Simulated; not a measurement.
**TiAs under changes of volume**

One of the cells (17.663 Å³/atom); the others are scaled copies at fixed shape and fractional positions:

```
CELL_PARAMETERS angstrom
3.68019 0.00000 0.00000
-1.84009 3.18714 0.00000
0.00000 0.00000 6.02367
ATOMIC_POSITIONS crystal
As 0.33333 0.66667 0.25000
As 0.66667 0.33333 0.75000
Ti 0.00000 0.00000 0.00000
Ti 0.00000 0.00000 0.50000
```

The cell is a database's computed one.

```yaml
Program: an electronic-structure code
Functional: r2SCAN
Potentials_or_basis: all-electron LAPW, scalar-relativistic
Cutoff: 244 eV (chosen from the basis error)
Basis_error_allowed: 0.002 eV/atom
k_mesh: 8 × 8 × 5
Occupations: fermi-dirac, width 0.05 eV
Spin: no spin polarisation
```

```tsv
volume (Å³/atom)	energy over the lowest point (meV/atom)	pressure (GPa)
16.603	26.35	8.7
16.957	10.96	5.4
17.310	?	?
17.663	0.00	-0.2
18.017	3.14	-2.6
18.370	11.25	-4.7
18.723	23.87	-6.6
```

**Question.** What does the run at 17.310 Å³/atom give?

**Answer.** Energy over the lowest point 2.40 meV/atom; pressure 2.5 GPa.

Worked out: A Birch-Murnaghan fit of order 3 (a polynomial in V^(-2/3)) to the other rows has its minimum at 17.63 Å³/atom with B0 = V·E''(V) = 126 GPa and B' = 4.1 at fixed shape and positions, which overstates the stiffness. It gives 2.42 meV/atom at 17.310 Å³/atom, against the run's 2.40, and -dE/dV = 2.4 GPa, against 2.5.

Energies are extrapolated to zero smearing.

Timing: 7 timed runs behind this (r2SCAN single point; inputs of 4 atoms) took 12 s of wall time each, on 2 threads of Arm Neoverse V2. Launch command: `dft run input.yaml --threads 2 --pin off --max-ram 8192MiB --backend cpu --events-out ev --progress --plain --runs-dir out`. The hosts were shared, and the program was a development build.
